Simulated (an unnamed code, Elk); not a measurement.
# Code against code: LaHg (Pm-3m)

```yaml
crystal:
  lattice:
    - [3.86400, 0.00000, 0.00000]
    - [0.00000, 3.86400, 0.00000]
    - [0.00000, 0.00000, 3.86400]
  atoms:
    - { symbol: La, position: [0.50000, 0.50000, 0.50000] }
    - { symbol: Hg, position: [0.00000, 0.00000, 0.00000] }
```

Cell and positions are as listed in the database, not relaxed. Both programs use PBEsol, scalar-relativistic bands, a 8×8×8 mesh for the density and a 12×12×12 mesh for the levels. Elk 11.2.3 with local patches: APW+lo, RKmax 7.5, extra and conduction local orbitals on the fine mesh. The unnamed code: LAPW with a basis error target of 1 meV/atom.

Problem. How do the interband spectra along x compare, as means of ε₂ over windows of 3 eV (independent particles; Gaussian lines of σ = 0.15 eV in the unnamed code, Lorentzian lines of half width 0.19 eV in Elk)?

Solution. 

```csv
window (eV),Elk,unnamed code,unnamed code/Elk
3 to 6,5.96,5.97,1.00
6 to 9,2.85,2.84,1.00
9 to 12,1.25,1.18,0.95
12 to 15,0.45,0.37,0.81
15 to 18,1.50,1.56,1.04
18 to 21,1.77,1.80,1.02
21 to 24,1.25,1.25,1.00
```

Lorentzian tails move some weight between windows, most of all next to a gap or a strong peak.

Problem. And the Drude plasma energy along x?

Solution. Elk's sum at the mesh points (smearing 0.19 eV) gives 4.60 eV, the unnamed code's at the mesh points (smearing 0.027 eV) 4.54 eV, and a sum over the unnamed code's slopes with each state quadratic over its cell 4.94 eV. Sums at mesh points hang on mesh and smearing, so their spread is mostly sampling and not basis.

Known limits: no spin-orbit coupling on heavy atoms; filled d bands lie too high at this level, so their transitions start too early; large density of states at the Fermi level, a magnetic or distorted state may lie lower; these sums move with the mesh, by several per cent and more for small sheets.

Wall time of the runs with 2 atoms in the input: PBEsol band structure in the unnamed code, 2.2 min on one thread of Arm Neoverse V2. The hosts were shared with other jobs. The unnamed code was a development build.
